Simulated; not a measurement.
## Relaxation of ZrTi14

Level of theory: DFT PBE, scalar-relativistic, plane waves, PAW. Run with 420 eV cutoff, 4×4×4 k-mesh, shifted by half a step, Gaussian smearing of 0.10 eV, no spin polarisation.

What was changed: Zr after trading places with the vacancy, charge +0, atoms relaxed.

In a supercell of 15 atoms the defect feels its periodic images, and the cell reads as a metal on the mesh, so a level in the gap can't be told from a carrier in the bands.

Spin polarisation was left out.

Command:

```bash
dft run input.yaml --threads 4 --pin off --max-ram 8192MiB --backend cpu --events-out ev --progress --plain --runs-dir out
```

Input:

```yaml
crystal:
  lattice:
    - [-4.1120350457, -4.1120350457, -4.1120350457]
    - [-4.1120350457, 4.1120350457, 4.1120350457]
    - [4.1120350457, 4.1120350457, -4.1120350457]
  atoms:
    - { symbol: Zr, position: [0.5, 0.0, 0.5] }
    - { symbol: Ti, position: [0.25, 0.0, 0.75] }
    - { symbol: Ti, position: [0.75, 0.5, 0.75] }
    - { symbol: Ti, position: [0.75, 0.25, 0.0] }
    - { symbol: Ti, position: [0.5, 0.25, 0.25] }
    - { symbol: Ti, position: [0.25, 0.25, 0.5] }
    - { symbol: Ti, position: [0.0, 0.25, 0.75] }
    - { symbol: Ti, position: [0.0, 0.0, 0.0] }
    - { symbol: Ti, position: [0.75, 0.75, 0.5] }
    - { symbol: Ti, position: [0.5, 0.75, 0.75] }
    - { symbol: Ti, position: [0.5, 0.5, 0.0] }
    - { symbol: Ti, position: [0.25, 0.5, 0.25] }
    - { symbol: Ti, position: [0.0, 0.5, 0.5] }
    - { symbol: Ti, position: [0.25, 0.75, 0.0] }
    - { symbol: Ti, position: [0.0, 0.75, 0.25] }
basis:
  ecutwfc: 420
  xc_grid: 2
kpoints:
  mp_grid: { grid: [4, 4, 4], shift: [0.5, 0.5, 0.5] }
hamiltonian:
  xc: pbe
scf:
  occupations: { method: gaussian, width: 0.1 }
output:
  forces: true
  stress: false
  eigenvalues: true
  write_density: true
  write_potential: true
  elf: true
  volumetric_format: npy
relax:
  adjacent_minimum: "off"
  f_tol: 0.02
  max_steps: 60
```

F is the free energy.

Steps:

```tsv
step	F − F(1) (eV)	largest force component (eV/Å)
1	0.0000	0.402
2	-0.1727	0.348
3	-0.2342	0.089
4	-0.2397	0.062
5	-0.2459	0.024
6	-0.2464	0.010
7	-0.2466	0.005
```

Relaxed structure:

```xyz
15
Lattice="-4.1120 -4.1120 -4.1120 -4.1120 4.1120 4.1120 4.1120 4.1120 -4.1120" Properties=species:S:1:pos:R:3 pbc="T T T"
Zr   -0.1217   -0.1217   -4.1120
Ti    1.9975    1.9975   -4.1120
Ti   -2.0006    2.0984   -4.1120
Ti   -4.1422   -2.0223   -2.0482
Ti   -2.0728    0.0743   -1.9073
Ti   -0.0301    2.0898   -2.0639
Ti    2.0392    4.1863   -2.2047
Ti   -0.0742   -0.0742    0.0000
Ti   -4.0378    2.0392   -2.2047
Ti   -2.0223    4.0819   -2.0482
Ti   -4.0528   -0.0249    0.0000
Ti   -2.0137    2.1114    0.0000
Ti   -0.0249    4.1713    0.0000
Ti   -4.0378    2.0392    2.2047
Ti   -2.0223    4.0819    2.0482
```

The structure is orthorhombic, space group Fmm2 (No. 42). The conventional cell has a = 8.224 Å, b = 11.631 Å, c = 11.631 Å, α = 90.00°, β = 90.00°, γ = 90.00°. Around Zr (site symmetry mm2) lie 11 Ti at 2.91 to 3.02 Å. Ti (site symmetry mm2) has 11 Ti at 2.85 to 2.90 Å and 1 Zr at 3.00 Å as nearest neighbours. Ti (site symmetry m) has 11 Ti at 2.79 to 2.99 Å and 1 Zr at 2.91 Å as nearest neighbours. Ti (site symmetry 1) has 10 Ti at 2.82 to 3.00 Å and 1 Zr at 3.02 Å as nearest neighbours. Around Ti (site symmetry 1) lie 10 Ti at 2.75 to 3.04 Å and 1 Zr at 2.95 Å. Ti (site symmetry mm2) has 11 Ti at 2.77 to 2.99 Å as nearest neighbours. Around Ti (site symmetry m) lie 11 Ti at 2.75 to 3.02 Å.

The run converged. The run took 75 s on 4 threads of Intel(R) Xeon(R) Platinum 8488C (Sapphire Rapids) (shared host), peak memory 1.1 GiB.